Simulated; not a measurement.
# EuNiGe3 (I4mm): relaxation of cell and atoms with revPBE

Aim: the relaxation of cell and atoms of EuNiGe3 with revPBE.

All numbers are computed with an electronic-structure code; they aren't measurements. Logs are shortened: lines on timing, memory, paths and dates and some standing lists are left out, and cuts for length are marked.

## Step 1: Starting point

The structure is tetragonal, space group I4mm (No. 107). Conventional cell: a = 4.332 Å, b = 4.332 Å, c = 9.813 Å, α = 90.00°, β = 90.00°, γ = 90.00°. Eu (site symmetry 4mm) has 12 Ge at 3.17 to 3.30 Å and 5 Ni at 3.38 to 3.42 Å as nearest neighbours. Ge (site symmetry 4mm) is surrounded by 1 Ni at 2.33 Å. Around Ge (site symmetry 2mm) lie 2 Ni at 2.37 Å and 2 Ge at 2.70 Å. Ni (site symmetry 4mm) is surrounded by 5 Ge at 2.33 to 2.37 Å.

The cell is a database's computed one.

## Step 2: Relaxation of cell and atoms, revPBE, collinear spin, ferromagnetic start

The input, input.yaml:

```yaml
crystal:
  lattice:
    - [-2.16576158, 2.16576158, 4.90647987]
    - [2.16576158, -2.16576158, 4.90647987]
    - [2.16576158, 2.16576158, -4.90647987]
  atoms:
    - { symbol: Eu, position: [0.00163299, 0.00163299, 0.0], spin: 7.0 }
    - { symbol: Ge, position: [0.58318451, 0.58318451, 0.0] }
    - { symbol: Ge, position: [0.74737291, 0.24737291, 0.5] }
    - { symbol: Ge, position: [0.24737291, 0.74737291, 0.5] }
    - { symbol: Ni, position: [0.34593768, 0.34593768, 0.0], spin: 1.0 }
hamiltonian:
  xc: revpbe
  pseudopotentials: { kind: paw }
magnetization:
  spin_polarized: true
kpoints:
  mp_grid: { grid: [9, 9, 9] }
scf:
  occupations: { method: fermi_dirac, width: 0.05 }
output:
  forces: true
  stress: true
relax:
  f_tol: 0.01
  max_steps: 40
  cell: { stress_tol: 0.05 }
```

Potentials or basis: built-in PAW.

On the command line:

```
$ dft run input.yaml --threads 2 --pin off --max-ram 5632MiB --backend cpu --events-out ev --progress --plain --runs-dir out
```

Standard output:

```text
Warning: RAYON_NUM_THREADS=2 ignored (pool sized by the plan → 2); use --threads N
Engine: dft, x86_64-unknown-linux-gnu
Pseudopotentials: kind: paw
Pseudopotential: Eu, paw, valence charge 17, recommended cutoff 420 eV (normal), Eu.paw
Pseudopotential: Ge, paw, valence charge 14, recommended cutoff 420 eV (normal), Ge.paw
Pseudopotential: Ni, paw, valence charge 18, recommended cutoff 420 eV (normal), Ni.paw
Functional definition: revPBE
  parameter kappa = 1.245
  parameter beta = 0.06672455060314922
  exchange = pbe_x(kappa = kappa, mu = beta*pi^2/3)
  correlation = pbe_c(beta = beta)
Crystal: 5 atoms, lattice volume = 92.056 Å³
Basis set: ecut = 420 eV, 1761 PW (Γ), exchange–correlation on 80×80×80 points (8 copies of the dense FFT grid, shifted against one another)
Bands: 51, of which v1, the nominal top of the filled ones, is band 39 counted from 1 (38 counted from 0)
Symmetry: 8 space group operations
Space group: I4mm (ITA 107), of the structure as read, at distance tolerance 4.5e-5 Å
Magnetic group: BNS 107.227 (UNI 887), of the structure as read, at distance tolerance 4.5e-5 Å
k-points: 75 of 729 (time reversal used)
Non-local potential: Eu, projectors of the file, l = 0: 3, l = 1: 2, l = 2: 2, l = 3: 3
Non-local potential: Ge, projectors of the file, l = 0: 2, l = 1: 2, l = 2: 3, l = 3: 1
Non-local potential: Ni, projectors of the file, l = 0: 3, l = 1: 2, l = 2: 3, l = 3: 1
PAW form: soft (Blöchl's): semilocal exchange-correlation on the pseudo side does not see the compensation charge
PAW frozen core: Eu, regenerated for the run's functional, and the local potential with it (the file was generated under x = pbe(κ = 0.804, μ = 0.2195149727645171), c = pbe(β = 0.06672455060314922))
PAW frozen core: Ge, regenerated for the run's functional, and the local potential with it (the file was generated under x = pbe(κ = 0.804, μ = 0.2195149727645171), c = pbe(β = 0.06672455060314922))
PAW frozen core: Ni, regenerated for the run's functional, and the local potential with it (the file was generated under x = pbe(κ = 0.804, μ = 0.2195149727645171), c = pbe(β = 0.06672455060314922))
PAW one-centre angular grid: Eu, 590 points (default); XC on 64 Gauss nodes
PAW one-centre angular grid: Ge, 590 points (default); XC on 64 Gauss nodes
PAW one-centre angular grid: Ni, 590 points (default); XC on 64 Gauss nodes
Initial density: superposition of atomic densities (chi_scale 0.1, normalization cell)
Starting moments: Σ|m| = 8 μB on 2 of 5 sites
Initial wavefunctions: pseudopotential atomic-orbital guess
Functional: x = revpbe(κ = 1.245, μ = 0.2195149727645171), c = pbe(β = 0.06672455060314922)
iter 1 solved again at ethr=1.15e-3 eV; its pass at ethr=3.10e-3 eV (dr2=8.82e-1 eV) is discarded
SCF iter   1: F=—  HF=-27514.553184 eV  |F-HF|=—  |Δ(HF+E_count)|=         —  Δρ=3.09e-2 (↑3.09e-2 ↓2.77e-2)  dr2=8.96e-1  dr2_m=5.52e-1  M=6.955 μB ∫|m|=7.315 μB  β_m=0.30  ethr=1.15e-3  ⟨swp⟩=1.2  Hψ=35130  notcnv=0
Mixer restart at iter 1: flushing history
preconditioner: auto → Kerker (q_TF=auto, 2.648 Å⁻¹)  [metal: Δε(μ)=0.007 eV  Ē_g=17.637 eV  σ=0.050 eV  W_gap=0.03  n_scr=32 (ndim 8)  ℏωp=31.7 eV  f_vac=0.000  D(μ)=4.61/eV (n_scr^D=36)]
spin=Collinear: Kerker preconditioning applied to the charge; magnetization (m = ρ↑ − ρ↓) channel mixes plain (no charge-response kernel on spin).
SCF iter   2: F=—  HF=-27515.286784 eV  |F-HF|=—  |Δ(HF+E_count)|=   7.34e-1  Δρ=3.21e-2 (↑2.00e-2 ↓3.21e-2)  dr2=1.16e0  dr2_m=4.21e-1  M=6.873 μB ∫|m|=7.211 μB  β_m=0.65  ethr=1.15e-3  ⟨swp⟩=2.5  Hψ=10263  notcnv=0
SCF iter   3: F=—  HF=-27516.629033 eV  |F-HF|=—  |Δ(HF+E_count)|=    1.34e0  Δρ=2.44e-2 (↑1.37e-2 ↓2.44e-2)  dr2=7.54e-1  dr2_m=2.45e-1  M=6.778 μB ∫|m|=7.096 μB  β_m=0.63  ethr=1.15e-3  ⟨swp⟩=2.8  Hψ=12758  notcnv=0  defer=137
SCF iter   4: F=—  HF=-27517.186534 eV  |F-HF|=—  |Δ(HF+E_count)|=   5.58e-1  Δρ=1.85e-2 (↑9.78e-3 ↓1.85e-2)  dr2=5.76e-1  dr2_m=6.19e-2  M=6.741 μB ∫|m|=6.994 μB  β_m=0.70  ethr=9.79e-4  ⟨swp⟩=2.6  Hψ=11701  notcnv=0  defer=434
SCF iter   5: F=—  HF=-27516.986735 eV  |F-HF|=—  |Δ(HF+E_count)|=   2.00e-1  Δρ=1.41e-2 (↑1.37e-2 ↓1.41e-2)  dr2=4.76e-1  dr2_m=5.40e-3  M=6.711 μB ∫|m|=6.996 μB  β_m=0.73  ethr=7.48e-4  ⟨swp⟩=3.5  Hψ=17033  notcnv=0  defer=437
[... 77 lines left out ...]
preconditioner: auto → Kerker (q_TF=auto, 2.629 Å⁻¹)  [metal: Δε(μ)=0.016 eV  Ē_g=17.804 eV  σ=0.050 eV  W_gap=0.08  n_scr=32 (ndim 8)  ℏωp=31.0 eV  f_vac=0.000  D(μ)=2.71/eV (n_scr^D=14)]
spin=Collinear: Kerker preconditioning applied to the charge; magnetization (m = ρ↑ − ρ↓) channel mixes plain (no charge-response kernel on spin).
SCF iter   2: F=—  HF=-27517.255765 eV  |F-HF|=—  |Δ(HF+E_count)|=   8.37e-3  Δρ=2.19e-4 (↑2.19e-4 ↓2.17e-4)  dr2=5.06e-6  dr2_m=1.94e-7  M=6.770 μB ∫|m|=6.989 μB  β_m=0.64  ethr=4.79e-8  ⟨swp⟩=2.0  Hψ=10263  notcnv=0
SCF iter   3: F=—  HF=-27517.256966 eV  |F-HF|=—  |Δ(HF+E_count)|=   1.20e-3  Δρ=3.13e-5 (↑3.13e-5 ↓2.92e-5)  dr2=7.96e-7  dr2_m=2.32e-8  M=6.770 μB ∫|m|=6.989 μB  β_m=0.57  ethr=6.58e-9  ⟨swp⟩=2.0  Hψ=13292  notcnv=0
SCF iter   4: F=—  HF=-27517.256981 eV  |F-HF|=—  |Δ(HF+E_count)|=   1.41e-5  Δρ=1.49e-5 (↑1.33e-5 ↓1.49e-5)  dr2=5.51e-7  dr2_m=1.08e-9  M=6.770 μB ∫|m|=6.989 μB  β_m=0.54  ethr=1.03e-9  ⟨swp⟩=2.0  Hψ=13444  notcnv=0
SCF iter   5: F=—  HF=-27517.256981 eV  |F-HF|=—  |Δ(HF+E_count)|=   9.33e-7  Δρ=9.22e-6 (↑8.34e-6 ↓9.22e-6)  dr2=2.98e-7  dr2_m=5.66e-10  M=6.770 μB ∫|m|=6.989 μB  β_m=0.65  ethr=7.16e-10  ⟨swp⟩=2.0  Hψ=9055  notcnv=0
SCF iter   6: F=—  HF=-27517.256982 eV  |F-HF|=—  |Δ(HF+E_count)|=   2.60e-7  Δρ=7.34e-6 (↑7.34e-6 ↓7.03e-6)  dr2=1.78e-7  dr2_m=2.53e-9  M=6.770 μB ∫|m|=6.989 μB  β_m=0.70  ethr=3.87e-10  ⟨swp⟩=2.0  Hψ=8704  notcnv=0
SCF iter   7: F=—  HF=-27517.256982 eV  |F-HF|=—  |Δ(HF+E_count)|=   1.35e-7  Δρ=2.46e-6 (↑2.46e-6 ↓2.19e-6)  dr2=1.26e-8  dr2_m=9.75e-11  M=6.770 μB ∫|m|=6.989 μB  β_m=0.85  ethr=2.31e-10  ⟨swp⟩=2.0  Hψ=13299  notcnv=0
SCF iter   8: F=—  HF=-27517.256982 eV  |F-HF|=—  |Δ(HF+E_count)|=   6.18e-8  Δρ=1.19e-6 (↑1.19e-6 ↓8.64e-7)  dr2=4.71e-9  dr2_m=1.78e-10  M=6.770 μB ∫|m|=6.989 μB  β_m=0.74  ethr=1.63e-11  ⟨swp⟩=2.0  Hψ=13290  notcnv=0
SCF iter   9: F=—  HF=-27517.256984 eV  |F-HF|=—  |Δ(HF+E_count)|=   1.65e-6  Δρ=6.56e-7 (↑6.56e-7 ↓5.95e-7)  dr2=1.77e-9  dr2_m=3.93e-11  M=6.770 μB ∫|m|=6.989 μB  β_m=0.81  ethr=6.11e-12  ⟨swp⟩=2.0  Hψ=12893  notcnv=0
SCF iter  10: F=—  HF=-27517.256984 eV  |F-HF|=—  |Δ(HF+E_count)|=   1.10e-9  Δρ=2.33e-7 (↑2.33e-7 ↓1.97e-7)  dr2=2.68e-10  dr2_m=1.82e-12  M=6.770 μB ∫|m|=6.989 μB  β_m=0.90  ethr=2.29e-12  ⟨swp⟩=2.0  Hψ=12845  notcnv=0
SCF iter  11: F=—  HF=-27517.256984 eV  |F-HF|=—  |Δ(HF+E_count)|=  1.82e-10  Δρ=1.49e-7 (↑1.49e-7 ↓1.32e-7)  dr2=8.08e-11  dr2_m=1.11e-12  M=6.770 μB ∫|m|=6.988 μB  β_m=0.95  ethr=1.00e-12  ⟨swp⟩=1.9  Hψ=8429  notcnv=0
SCF iter  12: F=—  HF=-27517.256984 eV  |F-HF|=—  |Δ(HF+E_count)|=  2.55e-11  Δρ=4.13e-8 (↑4.13e-8 ↓2.03e-8)  dr2=5.25e-12  dr2_m=3.26e-13  M=6.770 μB ∫|m|=6.989 μB  β_m=0.98  ethr=1.00e-12  ⟨swp⟩=1.9  Hψ=8064  notcnv=0
SCF iter  13: F=-27517.256984 eV  HF=-27517.256984 eV  |F-HF|=0.00e0  |Δ(HF+E_count)|=    0.00e0  Δρ=5.77e-8 (↑5.77e-8 ↓3.52e-8)  dr2=5.54e-12  dr2_m=4.90e-13  M=6.770 μB ∫|m|=6.989 μB  ethr=1.00e-12  ⟨swp⟩=3.0  Hψ=23490  notcnv=0
SCF 5 converged in 13 iterations: F = -27517.256984 eV  dr2 = 5.54e-12
relax step   5: F+E_penalty+E_count = -27517.25698358 eV  Δ(F+E_penalty+E_count) = -1.400e-3 eV  max|allowed force component| = 8.930e-3 eV/Å  Δτ_max = 0.0000 Å  P = +0.005 GPa  Ω = 96.204 Å³  stress off target by 7.89e-3 GPa  SCF on the basis re-selected at this cell (its energy is not comparable with the rows above)  (13 SCF iters)
basis re-selected at this cell: Δ(F+E_penalty+E_count) = -1.400e-3 eV, ΔP = -0.002 GPa vs the last step (what re-selecting the basis moved, of the pressure what is left beyond the Pulay correction that the steps carried, after the strain that the cell walked since its last selection, with what the two solves' SCF thresholds leave and, on support functions, any second-order correction that the steps lacked; it is no measure of the basis error at this ecutwfc). This SCF's stress stands 7.89e-3 GPa from its target on what of the cell is left free (relax.cell.stress_tol is 5.00e-2 GPa) and its largest allowed force component is 8.93e-3 eV/Å (relax.f_tol is 1.00e-2 eV/Å): within both
SCF converged after 13 iterations
Magnetization: 6.7697 μB (41.8849 up, 35.1151 down)
Absolute magnetization: 6.9903 μB (∫|ρ↑−ρ↓|, with the PAW one-centre terms)
Spin contamination: 0.1343 ħ² per cell (⟨S²⟩ above its minimum at these occupations)
Per-site moments (μB) at R_I (Å): [(6.708866333886206, 1.3227355277349566), (-0.010865825910466967, 0.9717915989445812), (-0.014033565623218221, 0.9924600977212783), (-0.014033565623218268, 0.9924600977212783), (-0.02627686592284665, 0.9717915989445812)]
Free energy (F): -27517.256984 eV
Harris-Foulkes:  -27517.256984 eV  (|F-HF|=0.00e0)
Internal energy: -27517.233486 eV  (E = F + TS)
E sigma→0 (E₀):  -27517.245235 eV
Entropy (-TS):   -0.023497 eV (-4.699 meV/atom)
Fermi energy:    12.770923 eV
--- Per-component energies (eV) ---
  E_band       = -634.192710
  E_kinetic    = 972.370123
  E_local      = -12786.045812  (includes V_loc(G=0)·N_el)
  E_nonlocal   = 2353.111877
  E_hartree    = 5505.166158
  E_xc         = -492.538576
  E_vxc        = -510.033002  (∫ρ·V_xc dr)
  E_paw        = -14094.773320  (= ΣΔE_a)
  E_vpaw       = -1673.929543  (= ΣTr[D̂ρ^β])
  E_aug_tail   = 0.001427  (compensation charges beyond the density's cutoff)
  E_ewald      = -8974.011034
  E_core_change = -0.514329  (= ΣΔE_core)
  E_smearing   = -0.023497  (= −TS)
  E_closure    = 0.000000  (closes the sum)
  Σ components = -27517.256984   (vs F -27517.256984, Δ=0.00e0)
--- Forces (eV/Å), atoms counted from 1 ---
  atom   1  Eu     0.00000000     0.00000000    -0.00862187
  atom   2  Ge     0.00000000    -0.00000000    -0.00020521
  atom   3  Ge     0.00000000    -0.00000000    -0.00005163
  atom   4  Ge    -0.00000000     0.00000000    -0.00005163
  atom   5  Ni     0.00000000    -0.00000000     0.00893053
  max |Σ_I F_I| component: 1.88e-7 eV/Å
--- Stress (GPa, compression-positive) ---
        0.007890       0.000000      -0.000000
        0.000000       0.007890       0.000000
        0.000000      -0.000000      -0.000784
  P = ⅓ Tr σ = 0.0050 GPa (0.050 kbar)
--- Relaxed structure (4 steps of the walk, 4 accepted, 1 SCFs on fresh bases) ---
  F+E_penalty+E_count = -27517.25698358 eV   max|allowed force component| = 8.930e-3 eV/Å   (the final SCF, on the basis selected at the relaxed cell)
  cell:  # Å, volume = 96.2041 Å³
    - [-2.196905355873907, 2.196905355873907, 4.983230801608877]
    - [2.196905355873907, -2.196905355873907, 4.983230801608877]
    - [2.196905355873907, 2.196905355873907, -4.983230801608877]
  atoms:
    - { symbol: Eu, position: [0.0026010068248351935, 0.0026010068248351935, -9.052593608816719e-36] }
    - { symbol: Ge, position: [0.582221669267471, 0.582221669267471, 1.0069016583249168e-33] }
    - { symbol: Ge, position: [0.7474176363986327, 0.24741763639863268, 0.5] }
    - { symbol: Ge, position: [0.24741763639863268, 0.7474176363986327, 0.5] }
    - { symbol: Ni, position: [0.3458430511104287, 0.3458430511104287, -1.2335963504215465e-33] }
```

It took 2.1 min on 2 threads of Intel Xeon 6975P-C (Granite Rapids), shared host; peak memory 0.81 GiB.

Results:

| Property | Result |
| --- | --- |
| Free energy | -27517.2570 eV |
| Relaxed volume | 19.24 Å³/atom |
| Relaxed cell | a = 5.872 Å, b = 5.872 Å, c = 5.872 Å, α = 136.06°, β = 136.06°, γ = 63.88° |
| Space group after relaxing (to 0.05 Å) | I4mm (No. 107) |
| Energy gained by relaxing | 9.3 meV/atom |
| Ionic steps | 5 |
| Pressure after relaxing | 0.0 GPa |
| Largest force after relaxing | 0.009 eV/Å |
| Net moment | 6.77 μB per cell |
| Absolute moment | 6.99 μB per cell |
| Site moments | Eu +6.71; Ge -0.01; Ni -0.03 μB |

Forces on the atoms (eV/Å):
```
Eu   0.000  0.000 -0.009
Ge   0.000  0.000  0.000
Ge   0.000  0.000  0.000
Ge   0.000  0.000  0.000
Ni   0.000  0.000  0.009
```

Step by step:
```tsv
step	energy change (eV)	largest force (eV/Å)	volume (Å³)
1	0.0000	0.0975	92.06
2	-0.0426	0.1267	95.97
3	-0.0447	0.0296	96.15
4	-0.0450	0.0089	96.20
5	-0.0464	0.0089	96.20
```

Final structure:
```
Eu Ge Ni
1.0
    -2.19691    2.19691    4.98323
     2.19691   -2.19691    4.98323
     2.19691    2.19691   -4.98323
Eu Ge Ni
1 3 1
Direct
  0.00260 0.00260 0.00000
  0.58222 0.58222 0.00000
  0.74742 0.24742 0.50000
  0.24742 0.74742 0.50000
  0.34584 0.34584 0.00000
```

Caveat: the plane-wave basis is chosen anew once the cell has moved, so the energies of steps on either side of that aren't comparable; spin-orbit coupling is left out, which moves the levels of the heavy elements; without U or exact exchange the f levels are misplaced, which can close gaps and shift moments and volumes; the PAW data sets come from PBE, with cores solved anew for the run's functional, which leaves a small shift of forces and pressure.
